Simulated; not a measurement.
Input for the program (plane-wave DFT, PAW):

```yaml
crystal:
  lattice:
    - [1.9968163905, 1.1528624806, 3.7624570737]
    - [-1.9968163905, 1.1528624806, 3.7624570737]
    - [0.0, -2.3057249611, 3.7624570737]
  atoms:
    - { symbol: Sb, position: [0.2201296255, 0.2201296255, 0.2201296255] }
    - { symbol: As, position: [0.7798683745, 0.7798683745, 0.7798683745] }
basis:
  ecutwfc: 420
kpoints:
  mp_grid: { grid: [12, 12, 12] }
hamiltonian:
  xc: lda
scf:
  occupations: { method: gaussian, width: 0.1 }
output:
  forces: true
  stress: true
  eigenvalues: true
```

Launched with
```bash
dft run input.yaml --threads 1 --pin off --max-ram 1331MiB --backend cpu --events-out ev --progress --plain --runs-dir out
```

Level of theory: DFT LDA, scalar-relativistic, plane waves, PAW.

Abridged output (iterations and final results):

```
SCF iter   1: F=—  HF=-11109.308302 eV  |F-HF|=—  |Δ(HF+E_count)|=         —  Δρ=6.00e-3  dr2=8.27e-3  ethr=1.77e-3  ⟨swp⟩=5.6  Hψ=17894  notcnv=0
SCF iter   2: F=—  HF=-11109.305077 eV  |F-HF|=—  |Δ(HF+E_count)|=   3.23e-3  Δρ=3.41e-3  dr2=2.70e-3  ethr=2.76e-5  ⟨swp⟩=1.2  Hψ=5158  notcnv=0
SCF iter   3: F=—  HF=-11109.304242 eV  |F-HF|=—  |Δ(HF+E_count)|=   8.35e-4  Δρ=4.25e-4  dr2=1.26e-4  ethr=8.99e-6  ⟨swp⟩=2.0  Hψ=4536  notcnv=0
SCF iter   4: F=—  HF=-11109.304204 eV  |F-HF|=—  |Δ(HF+E_count)|=   3.81e-5  Δρ=1.40e-4  dr2=1.24e-5  ethr=4.20e-7  ⟨swp⟩=2.0  Hψ=5483  notcnv=0
SCF iter   5: F=—  HF=-11109.304198 eV  |F-HF|=—  |Δ(HF+E_count)|=   5.21e-6  Δρ=3.88e-5  dr2=1.39e-6  ethr=4.14e-8  ⟨swp⟩=2.0  Hψ=6429  notcnv=0
SCF iter   6: F=—  HF=-11109.304198 eV  |F-HF|=—  |Δ(HF+E_count)|=   4.86e-7  Δρ=2.33e-5  dr2=4.14e-7  ethr=4.64e-9  ⟨swp⟩=2.0  Hψ=6424  notcnv=0
SCF iter   7: F=-11109.304198 eV  HF=-11109.304198 eV  |F-HF|=2.82e-8  |Δ(HF+E_count)|=   2.82e-7  Δρ=1.06e-5  dr2=7.78e-8  ethr=3.33e-10  ⟨swp⟩=3.1  Hψ=14827  notcnv=0
SCF 1 converged in 7 iterations: F = -11109.304198 eV  dr2 = 7.78e-8
SCF converged after 7 iterations
Free energy (F): -11109.304198 eV
Harris-Foulkes:  -11109.304198 eV  (|F-HF|=2.82e-8)
Internal energy: -11109.302677 eV  (E = F + TS)
E sigma→0 (E₀):  -11109.303437 eV
Entropy (-TS):   -0.001521 eV (-0.760 meV/atom)
Fermi energy:    10.033136 eV
--- Per-component energies (eV) ---
  E_band       = -416.486132
  E_kinetic    = 313.447274
  E_local      = -3407.835418  (includes V_loc(G=0)·N_el)
  E_nonlocal   = -298.913364
  E_hartree    = 1711.067424
  E_xc         = -217.804285
  E_vxc        = -178.086567  (∫ρ·V_xc dr)
  E_paw        = -6179.638720  (= ΣΔE_a)
  E_vpaw       = -267.238039  (= ΣTr[D̂ρ^β])
  E_aug_tail   = 0.000007  (compensation charges beyond the density's cutoff)
  E_ewald      = -3032.259649
  E_core_change = 2.634054  (= ΣΔE_core)
  E_smearing   = -0.001521  (= −TS)
--- Forces (eV/Å), atoms counted from 1 ---
  atom   1  Sb     0.00000000     0.00000000     1.57737499
  atom   2  As     0.00000000     0.00000000    -1.57736768
--- Stress (GPa, compression-positive) ---
        3.922780       0.000000       0.000000
        0.000000       3.922780       0.000000
        0.000000       0.000000       2.233317
  P = ⅓ Tr σ = 3.3596 GPa (33.596 kbar)
--- Band table (eV; the first three rows and the last of 189) ---
  k-point 0: bands = ["-26.1786", "-26.1786", "-26.1450", "-26.1450", "-26.1310", "-19.4053", "-19.4053", "-19.3468", "-19.3468", "-19.3326", "-4.1975", "4.5657", "7.8329", "7.8329", "7.9516", "10.9431", "12.5895", "12.5895", "16.5249"]
  k-point 1: bands = ["-26.1786", "-26.1785", "-26.1450", "-26.1449", "-26.1309", "-19.4056", "-19.4044", "-19.3472", "-19.3470", "-19.3320", "-4.1142", "4.2533", "7.6899", "7.7519", "8.0643", "11.1936", "12.4285", "12.6182", "15.7203"]
  k-point 2: bands = ["-26.1785", "-26.1782", "-26.1449", "-26.1449", "-26.1308", "-19.4065", "-19.4022", "-19.3482", "-19.3475", "-19.3304", "-3.8663", "3.4506", "7.4327", "7.5495", "8.3547", "11.3168", "12.3146", "12.5953", "15.0073"]
  k-point 188: bands = ["-26.1785", "-26.1785", "-26.1446", "-26.1446", "-26.1308", "-19.4065", "-19.4065", "-19.3450", "-19.3450", "-19.3310", "-3.3200", "1.2758", "7.9998", "7.9998", "8.9609", "10.9775", "10.9775", "12.0055", "16.7156"]
```

Self-consistency was reached.

Run time: the LDA single point behind this (2 atoms in its input) needed 32 s of wall time on one thread (processor not recorded). The program was a development build.
